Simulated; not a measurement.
# NbRu3: under pressure

An exercise on one series of results from a longer session: the logs are not shown, and one member is left open.

Program: an electronic-structure code. Level of theory: DFT PBEsol, scalar-relativistic, plane waves, PAW. These are calculated values, not measurements.

1 further run of the same task is left out (set aside as unsound or not needed).

### The structure to begin with

It takes space group Pm-3m (No. 221, cubic). The conventional cell has a = 3.851 Å, b = 3.851 Å, c = 3.851 Å, α = 90.00°, β = 90.00°, γ = 90.00°. Around Nb (site symmetry m-3m) lie 12 Ru at 2.72 Å. Around Ru (site symmetry 4/mmm) lie 8 Ru at 2.72 Å and 4 Nb at 2.72 Å.

As a file:

```cif
data_structure
_symmetry_space_group_name_H-M 'P 1'
_symmetry_Int_Tables_number 1
_cell_length_a 3.8511
_cell_length_b 3.8511
_cell_length_c 3.8511
_cell_angle_alpha 90.000
_cell_angle_beta 90.000
_cell_angle_gamma 90.000
_cell_volume 57.12
loop_
_atom_site_label
_atom_site_type_symbol
_atom_site_fract_x
_atom_site_fract_y
_atom_site_fract_z
_atom_site_occupancy
Nb1 Nb 0.00000 0.00000 0.00000 1
Ru1 Ru 0.00000 0.50000 0.50000 1
Ru2 Ru 0.50000 0.00000 0.50000 1
Ru3 Ru 0.50000 0.50000 0.00000 1
```

It is the result of an earlier relaxation at this level (volume 14.28 Å³/atom; gap on the mesh: none (metal)).

Set-up of the first run:

input.yaml

```yaml
crystal:
  lattice:
    - [3.8876774182, 0.0, 0.0]
    - [0.0, 3.8876774182, 0.0]
    - [0.0, 0.0, 3.8876774182]
  atoms:
    - { symbol: Nb, position: [0.0, 0.0, 0.0] }
    - { symbol: Ru, position: [0.0, 0.5, 0.5] }
    - { symbol: Ru, position: [0.5, 0.0, 0.5] }
    - { symbol: Ru, position: [0.5, 0.5, 0.0] }
basis:
  ecutwfc: 420
kpoints:
  mp_grid: { grid: [12, 12, 12] }
hamiltonian:
  xc: pbesol
scf:
  occupations: { method: gaussian, width: 0.1 }
output:
  forces: true
  stress: true
  eigenvalues: true
  write_density: true
  write_potential: true
  elf: true
  volumetric_format: npy
relax:
  adjacent_minimum: "off"
  f_tol: 0.008
  max_steps: 50
  cell: { stress_tol: 0.08, p_target: -3.0 }
```

On the command line:

```console
$ dft run input.yaml --threads 1 --pin off --max-ram 2560MiB --backend cpu --events-out ev --progress --plain --runs-dir out
```

Steps of the session up to this table: Relaxing at -3 GPa; Relaxing at 3 GPa; Target pressure 8 GPa; 15 GPa; Relaxing at 30 GPa; Target pressure 60 GPa.

One table of the session follows, with a row left open; its other results are not shown here.

Lengths are those of the vectors of the cell that was run:

```
P (GPa)  V (Å³/atom)  a (Å)  b (Å)  c (Å)  ΔH (eV/atom)
     -3        14.43  3.865  3.865  3.865        -0.269
      0        14.28  3.851  3.851  3.851         0.000
      3        14.14  3.838  3.838  3.838         0.266
      8        13.92  3.818  3.818  3.818         0.704
     15        13.64  3.793  3.793  3.793         1.305
     30            ?      ?      ?      ?             ?
     60        12.33  3.667  3.667  3.667         4.937
```

Estimate the missing values for P (GPa) = 30.

Worked estimate for «V (Å³/atom)». A straight line through the neighbours (15, 13.64) and (60, 12.33) gives 13.64 + (12.33 − 13.64) × (30 − 15) / (60 − 15) = 13.20; a parabola fitted to 3 rows on both sides gives 13.11.

**Answer.** V (Å³/atom): 13.13; a (Å): 3.745; b (Å): 3.745; c (Å): 3.745; ΔH (eV/atom): 2.557. In «V (Å³/atom)» the line misses by +0.07 and the parabola by -0.02.

ΔH is E + PV over the energy at zero pressure; a, b and c are the vectors of the computed cell. 

To keep in mind: Other structures may take over in this range; these runs cannot find them.

Run times: 7 timed runs behind this (inputs of 4 atoms) needed 35 to 54 s of wall time each (median 41 s), on one thread of Arm Neoverse V1 or Arm Neoverse V2. Among them: PBEsol cell relaxation, 43 s. The hosts were shared, and the program was a development build.
